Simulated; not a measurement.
**BaO$_{2}$: strain energy, fitted**

BaO$_{2}$, I4/mmm, a = 3.774 Å, c = 6.755 Å. The structure is a Materials Project entry; whether it is the stable form wasn't checked. The program: PBEsol, PAW, 420 eV, Γ-centred 8×8×4 mesh on 6 atoms, Gaussian smearing 0.02 eV; no spin polarisation. Series: shear of c along a, cell held, atoms relaxed; x is the strain in per cent (engineering shear). y is the free energy over the unstrained cell, V0 = 16.033 Å³/atom. Symmetry makes y even in x.

```tsv
x (%)	y (meV/atom)
0.0	0.00
1.5	0.39
3.0	1.40
4.5	3.16
6.0	5.55
9.0	?
```

**Question.** Fit y = c2 x² + c4 x⁴ to the other rows, turn c2 into a modulus, and predict the missing energy.

**Answer.** Least squares on the rows shown. y = 0.1582 x² − 0.0001108 x⁴. In eV per unit strain² c2 is 1.582; this is the shear stiffness (E = ½ C V0 γ²): 2 × 1.582 × 160.2 / (16.033) = 32 GPa. At x = 9.0 the fit asked for gives 12.09 meV/atom. The run gave 12.32 meV/atom, so the fit is 0.23 meV/atom too low, 1.9 % of the span of the series, against an rms of 0.02 meV/atom on the fitted rows. The row lies outside the fitted range. With a term in x⁶ added, a fit to the same known rows predicts 12.42 meV/atom, a smaller miss on the other side.

Cost: 12 of the runs behind this (inputs of 6 atoms) took 15 s to 3.5 min of wall time each (median 79 s), on one thread (processor not recorded). For example: PBEsol single point, 15 s; PBEsol relaxation (5 runs), 59 s to 3.5 min each. The times give a sense of scale, and aren't a controlled comparison. The program was a development build.
